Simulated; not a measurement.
# GaAs (Pmm2): reference runs

Reference runs on GaAs: the cell as given and a disturbed copy.

Everything below comes from runs of the program. Logs are shortened: lines on timing, memory, paths and dates and some standing lists are left out, and cuts for length are marked.

## 1. Starting point

It takes space group Pmm2 (No. 25, orthorhombic). Conventional cell: a = 2.675 Å, b = 5.269 Å, c = 2.822 Å, α = 90.00°, β = 90.00°, γ = 90.00°. As (site symmetry mm2) is surrounded by 4 As at 2.68 to 2.82 Å and 2 Ga at 2.82 Å. Ga (site symmetry mm2) is surrounded by 4 Ga at 2.68 to 2.82 Å and 2 As at 2.82 Å.

Measurements of this composition are mostly on another form, of space group No. 216.

## 2. Single point, PBE

Input file input.yaml:

```yaml
crystal:
  lattice:
    - [2.675063, 0.0, 0.0]
    - [0.0, 5.269478, 0.0]
    - [0.0, 0.0, 2.8221]
  atoms:
    - { symbol: As, position: [0.0, 0.0, 0.000613] }
    - { symbol: Ga, position: [0.0, 0.5, 0.649387] }
hamiltonian:
  xc: pbe
  pseudopotentials: { kind: paw }
kpoints:
  mp_grid: { grid: [10, 5, 9] }
scf:
  occupations: { method: fermi_dirac, width: 0.05 }
output:
  forces: true
  stress: true
  eigenvalues: true
```

Potentials or basis: built-in PAW.

Started as:

```bash
$ dft run input.yaml --threads 2 --pin off --max-ram 5120MiB --backend cpu --events-out ev --progress --plain --runs-dir out
```

The program printed:

```text
Warning: RAYON_NUM_THREADS=2 ignored (pool sized by the plan → 2); use --threads N
Engine: dft, aarch64-unknown-linux-gnu
Pseudopotentials: kind: paw
Pseudopotential: As, paw, valence charge 15, recommended cutoff 420 eV (normal), As.paw
Pseudopotential: Ga, paw, valence charge 13, recommended cutoff 420 eV (normal), Ga.paw
Functional definition: PBE
  parameter kappa = 0.804
  parameter beta = 0.06672455060314922
  exchange = pbe_x(kappa = kappa, mu = beta*pi^2/3)
  correlation = pbe_c(beta = beta)
Crystal: 2 atoms, lattice volume = 39.781 Å³
Basis set: ecut = 420 eV, 785 PW (Γ), exchange–correlation on 36×72×40 points (8 copies of the dense FFT grid, shifted against one another)
Bands: 18, of which v1, the nominal top of the filled ones, is band 14 counted from 1 (13 counted from 0)
Symmetry: 4 space group operations
Space group: Pmm2 (ITA 25), of the structure as read, at distance tolerance 3.4e-5 Å
k-points: 90 of 450 (time reversal used)
Non-local potential: As, projectors of the file, l = 0: 2, l = 1: 2, l = 2: 3, l = 3: 1
Non-local potential: Ga, projectors of the file, l = 0: 2, l = 1: 2, l = 2: 3, l = 3: 1
PAW form: soft (Blöchl's): semilocal exchange-correlation on the pseudo side does not see the compensation charge
PAW one-centre angular grid: As, 590 points (default); XC on 64 Gauss nodes
PAW one-centre angular grid: Ga, 590 points (default); XC on 64 Gauss nodes
Initial density: superposition of atomic densities (neutral atoms: chi_scale 0, normalization atom), corrected by the library's trained network
Initial wavefunctions: pseudopotential atomic-orbital guess
Functional: x = pbe(κ = 0.804, μ = 0.2195149727645171), c = pbe(β = 0.06672455060314922)
SCF iter   1: F=—  HF=-8638.979505 eV  |F-HF|=—  |Δ(HF+E_count)|=         —  Δρ=1.79e-3  dr2=2.25e-3  ethr=1.77e-3  ⟨swp⟩=5.5  Hψ=7311  notcnv=0
preconditioner: auto → Kerker (q_TF=auto, 2.573 Å⁻¹)  [metal: Δε(μ)=0.112 eV  Ē_g=15.061 eV  σ=0.050 eV  W_gap=0.49  n_scr=12 (ndim 8)  ℏωp=25.0 eV  f_vac=0.000  D(μ)=0.86/eV (n_scr^D=2)]
SCF iter   2: F=—  HF=-8638.978875 eV  |F-HF|=—  |Δ(HF+E_count)|=   6.31e-4  Δρ=1.11e-3  dr2=7.80e-4  ethr=8.02e-6  ⟨swp⟩=1.5  Hψ=2461  notcnv=0
SCF iter   3: F=—  HF=-8638.978785 eV  |F-HF|=—  |Δ(HF+E_count)|=   8.97e-5  Δρ=2.50e-4  dr2=3.12e-5  ethr=2.79e-6  ⟨swp⟩=2.1  Hψ=2689  notcnv=0
SCF iter   4: F=—  HF=-8638.978758 eV  |F-HF|=—  |Δ(HF+E_count)|=   2.71e-5  Δρ=1.23e-4  dr2=4.95e-6  ethr=1.11e-7  ⟨swp⟩=2.0  Hψ=2868  notcnv=0
SCF iter   5: F=—  HF=-8638.978759 eV  |F-HF|=—  |Δ(HF+E_count)|=   9.06e-7  Δρ=4.10e-5  dr2=7.46e-7  ethr=1.77e-8  ⟨swp⟩=2.6  Hψ=2858  notcnv=0
SCF iter   6: F=-8638.978759 eV  HF=-8638.978759 eV  |F-HF|=5.76e-8  |Δ(HF+E_count)|=   2.40e-8  Δρ=1.38e-5  dr2=4.34e-8  ethr=3.57e-10  ⟨swp⟩=3.4  Hψ=6952  notcnv=0
SCF 1 converged in 6 iterations: F = -8638.978759 eV  dr2 = 4.34e-8
SCF converged after 6 iterations
Free energy (F): -8638.978759 eV
Harris-Foulkes:  -8638.978759 eV  (|F-HF|=5.76e-8)
Internal energy: -8638.970866 eV  (E = F + TS)
E sigma→0 (E₀):  -8638.974812 eV
Entropy (-TS):   -0.007893 eV (-3.947 meV/atom)
Fermi energy:    10.195790 eV
--- Per-component energies (eV) ---
  E_band       = -263.660029
  E_kinetic    = 216.787739
  E_local      = -3401.074118  (includes V_loc(G=0)·N_el)
  E_nonlocal   = -248.348479
  E_hartree    = 1739.668891
  E_xc         = -148.390081
  E_vxc        = -137.107521  (∫ρ·V_xc dr)
  E_paw        = -3820.457614  (= ΣΔE_a)
  E_vpaw       = -173.262708  (= ΣTr[D̂ρ^β])
  E_aug_tail   = -0.000115  (compensation charges beyond the density's cutoff)
  E_ewald      = -2977.157089
  E_smearing   = -0.007893  (= −TS)
  E_closure    = 0.000000  (closes the sum)
  Σ components = -8638.978759   (vs F -8638.978759, Δ=0.00e0)
--- Forces (eV/Å), atoms counted from 1 ---
  atom   1  As     0.00000000     0.00000000    -0.06142100
  atom   2  Ga     0.00000000     0.00000000     0.06142701
  max |Σ_I F_I| component: 6.01e-6 eV/Å
--- Stress (GPa, compression-positive) ---
       -1.462120       0.000000       0.000000
        0.000000       0.697037       0.000000
        0.000000       0.000000       0.612108
  P = ⅓ Tr σ = -0.0510 GPa (-0.510 kbar)
--- Band table (eV; the first three rows and the last of 90) ---
  k-point 0: bands = ["-25.7248", "-25.6369", "-25.6334", "-25.6173", "-25.6047", "-4.8923", "-4.7771", "-4.5287", "-4.4612", "-4.4111", "-3.4806", "2.5288", "4.7550", "14.0515", "15.8158", "17.2015", "18.0134", "20.2549"]
  k-point 1: bands = ["-25.7202", "-25.6353", "-25.6340", "-25.6196", "-25.6045", "-4.8759", "-4.7492", "-4.5485", "-4.4598", "-4.4225", "-3.2770", "2.7340", "4.9873", "11.9566", "15.9919", "16.9718", "17.3025", "20.6490"]
  k-point 2: bands = ["-25.7098", "-25.6401", "-25.6254", "-25.6254", "-25.6041", "-4.8456", "-4.6723", "-4.5977", "-4.4565", "-4.4513", "-2.6754", "3.3343", "5.6657", "8.9531", "14.2429", "15.7126", "16.4851", "20.8881"]
  k-point 89: bands = ["-25.6845", "-25.6359", "-25.6327", "-25.6063", "-25.5849", "-4.7536", "-4.6504", "-4.6493", "-4.5071", "-4.2861", "2.9095", "6.6575", "7.4268", "8.3919", "10.2473", "10.9314", "13.9573", "15.1246"]
```

Wall time 3 s (2 threads of Arm Neoverse V2, shared host); peak memory 0.36 GiB.

Results:

```yaml
Free_energy: -8638.9788 eV
Pressure: -0.1 GPa
Largest_force: 0.061 eV/Å
Band_gap_on_the_k_mesh: none (metal or under the smearing width)
```

Forces in eV/Å, atoms in the order of the input:
```
As   0.000  0.000 -0.061
Ga   0.000  0.000  0.061
```

## 3. Single point, PBE (atoms moved at random, drawn with an rms of 0.05 Å)

Edit input.yaml of step 2 so:

```diff
@@ -6,4 +6,4 @@
   atoms:
-    - { symbol: As, position: [0.0, 0.0, 0.000613] }
-    - { symbol: Ga, position: [0.0, 0.5, 0.649387] }
+    - { symbol: As, position: [-0.000176, 0.006376, -0.003754] }
+    - { symbol: Ga, position: [-0.026972, 0.501687, 0.645821] }
 hamiltonian:
```

Potentials or basis: built-in PAW.

Started as:

```bash
$ dft run input.yaml --threads 2 --pin off --max-ram 5120MiB --backend cpu --events-out ev --progress --plain --runs-dir out
```

The program printed:

```text
Warning: RAYON_NUM_THREADS=2 ignored (pool sized by the plan → 2); use --threads N
Engine: dft, aarch64-unknown-linux-gnu
Pseudopotentials: kind: paw
Pseudopotential: As, paw, valence charge 15, recommended cutoff 420 eV (normal), As.paw
Pseudopotential: Ga, paw, valence charge 13, recommended cutoff 420 eV (normal), Ga.paw
Functional definition: PBE
  parameter kappa = 0.804
  parameter beta = 0.06672455060314922
  exchange = pbe_x(kappa = kappa, mu = beta*pi^2/3)
  correlation = pbe_c(beta = beta)
Crystal: 2 atoms, lattice volume = 39.781 Å³
Basis set: ecut = 420 eV, 785 PW (Γ), exchange–correlation on 36×72×40 points (8 copies of the dense FFT grid, shifted against one another)
Bands: 18, of which v1, the nominal top of the filled ones, is band 14 counted from 1 (13 counted from 0)
Symmetry: 1 space group operations
Space group: P1 (ITA 1), of the structure as read, at distance tolerance 3.4e-5 Å
k-points: 226 of 450 (time reversal used)
Non-local potential: As, projectors of the file, l = 0: 2, l = 1: 2, l = 2: 3, l = 3: 1
Non-local potential: Ga, projectors of the file, l = 0: 2, l = 1: 2, l = 2: 3, l = 3: 1
PAW form: soft (Blöchl's): semilocal exchange-correlation on the pseudo side does not see the compensation charge
PAW one-centre angular grid: As, 590 points (default); XC on 64 Gauss nodes
PAW one-centre angular grid: Ga, 590 points (default); XC on 64 Gauss nodes
Initial density: superposition of atomic densities (neutral atoms: chi_scale 0, normalization atom), corrected by the library's trained network
Initial wavefunctions: pseudopotential atomic-orbital guess
Functional: x = pbe(κ = 0.804, μ = 0.2195149727645171), c = pbe(β = 0.06672455060314922)
SCF iter   1: F=—  HF=-8638.978156 eV  |F-HF|=—  |Δ(HF+E_count)|=         —  Δρ=1.78e-3  dr2=2.24e-3  ethr=1.77e-3  ⟨swp⟩=5.5  Hψ=18368  notcnv=0
preconditioner: auto → Kerker (q_TF=auto, 2.573 Å⁻¹)  [metal: Δε(μ)=0.099 eV  Ē_g=15.059 eV  σ=0.050 eV  W_gap=0.45  n_scr=12 (ndim 8)  ℏωp=25.0 eV  f_vac=0.000  D(μ)=0.86/eV (n_scr^D=2)]
SCF iter   2: F=—  HF=-8638.977513 eV  |F-HF|=—  |Δ(HF+E_count)|=   6.43e-4  Δρ=1.11e-3  dr2=7.74e-4  ethr=7.99e-6  ⟨swp⟩=1.5  Hψ=6164  notcnv=0
SCF iter   3: F=—  HF=-8638.977434 eV  |F-HF|=—  |Δ(HF+E_count)|=   7.89e-5  Δρ=2.76e-4  dr2=3.68e-5  ethr=2.77e-6  ⟨swp⟩=2.1  Hψ=6731  notcnv=0
SCF iter   4: F=—  HF=-8638.977401 eV  |F-HF|=—  |Δ(HF+E_count)|=   3.32e-5  Δρ=1.27e-4  dr2=5.04e-6  ethr=1.32e-7  ⟨swp⟩=2.0  Hψ=7211  notcnv=0
SCF iter   5: F=—  HF=-8638.977402 eV  |F-HF|=—  |Δ(HF+E_count)|=   7.35e-7  Δρ=4.74e-5  dr2=9.36e-7  ethr=1.80e-8  ⟨swp⟩=2.8  Hψ=7136  notcnv=0
SCF iter   6: F=—  HF=-8638.977402 eV  |F-HF|=—  |Δ(HF+E_count)|=   1.91e-8  Δρ=2.00e-5  dr2=8.99e-8  ethr=3.57e-10  ⟨swp⟩=3.4  Hψ=17531  notcnv=0
SCF iter   7: F=-8638.977402 eV  HF=-8638.977402 eV  |F-HF|=1.97e-8  |Δ(HF+E_count)|=   6.25e-8  Δρ=6.83e-6  dr2=2.40e-8  ethr=3.21e-10  ⟨swp⟩=4.4  Hψ=14265  notcnv=0
SCF 1 converged in 7 iterations: F = -8638.977402 eV  dr2 = 2.40e-8
SCF converged after 7 iterations
Free energy (F): -8638.977402 eV
Harris-Foulkes:  -8638.977402 eV  (|F-HF|=1.97e-8)
Internal energy: -8638.969525 eV  (E = F + TS)
E sigma→0 (E₀):  -8638.973463 eV
Entropy (-TS):   -0.007876 eV (-3.938 meV/atom)
Fermi energy:    10.194970 eV
--- Per-component energies (eV) ---
  E_band       = -263.666435
  E_kinetic    = 216.791739
  E_local      = -3401.515331  (includes V_loc(G=0)·N_el)
  E_nonlocal   = -248.354152
  E_hartree    = 1739.888642
  E_xc         = -148.393291
  E_vxc        = -137.111279  (∫ρ·V_xc dr)
  E_paw        = -3820.447907  (= ΣΔE_a)
  E_vpaw       = -173.251575  (= ΣTr[D̂ρ^β])
  E_aug_tail   = -0.000108  (compensation charges beyond the density's cutoff)
  E_ewald      = -2976.939117
  E_smearing   = -0.007876  (= −TS)
  E_closure    = -0.000000  (closes the sum)
  Σ components = -8638.977402   (vs F -8638.977402, Δ=0.00e0)
--- Forces (eV/Å), atoms counted from 1 ---
  atom   1  As    -0.02457509    -0.04967028    -0.06077874
  atom   2  Ga     0.02457588     0.04965903     0.06077835
  max |Σ_I F_I| component: 1.13e-5 eV/Å
--- Stress (GPa, compression-positive) ---
       -1.433990       0.000839       0.004727
        0.000839       0.725979      -0.077619
        0.004727      -0.077619       0.620179
  P = ⅓ Tr σ = -0.0293 GPa (-0.293 kbar)
--- Band table (eV; the first three rows and the last of 226) ---
  k-point 0: bands = ["-25.7249", "-25.6370", "-25.6335", "-25.6173", "-25.6048", "-4.8927", "-4.7775", "-4.5290", "-4.4617", "-4.4115", "-3.4817", "2.5283", "4.7571", "14.0517", "15.8178", "17.2016", "18.0093", "20.2328"]
  k-point 1: bands = ["-25.7203", "-25.6355", "-25.6339", "-25.6196", "-25.6046", "-4.8764", "-4.7496", "-4.5489", "-4.4604", "-4.4229", "-3.2780", "2.7336", "4.9893", "11.9561", "15.9937", "16.9722", "17.3032", "20.6189"]
  k-point 2: bands = ["-25.7100", "-25.6402", "-25.6255", "-25.6254", "-25.6042", "-4.8462", "-4.6728", "-4.5980", "-4.4572", "-4.4516", "-2.6764", "3.3339", "5.6673", "8.9523", "14.2425", "15.7174", "16.4864", "20.8849"]
  k-point 225: bands = ["-25.6663", "-25.6600", "-25.6378", "-25.6166", "-25.5864", "-4.7013", "-4.6775", "-4.5981", "-4.5268", "-4.4143", "0.3498", "4.7159", "5.2186", "7.6343", "12.3307", "14.7545", "15.9224", "17.1050"]
```

It took 6.6 s on 2 threads of Arm Neoverse V2, shared host; peak memory 0.45 GiB.

Results:

| Property | Result |
| --- | --- |
| Free energy | -8638.9774 eV |
| Pressure | 0.0 GPa |
| Largest force | 0.082 eV/Å |
| Band gap on the k mesh | none (metal or under the smearing width) |

Forces in eV/Å, atoms in the order of the input:
```
As  -0.025 -0.050 -0.061
Ga   0.025  0.050  0.061
```

Stress tensor (GPa, compression positive):
```
-1.43  0.00  0.00
 0.00  0.73 -0.08
 0.00 -0.08  0.62
```
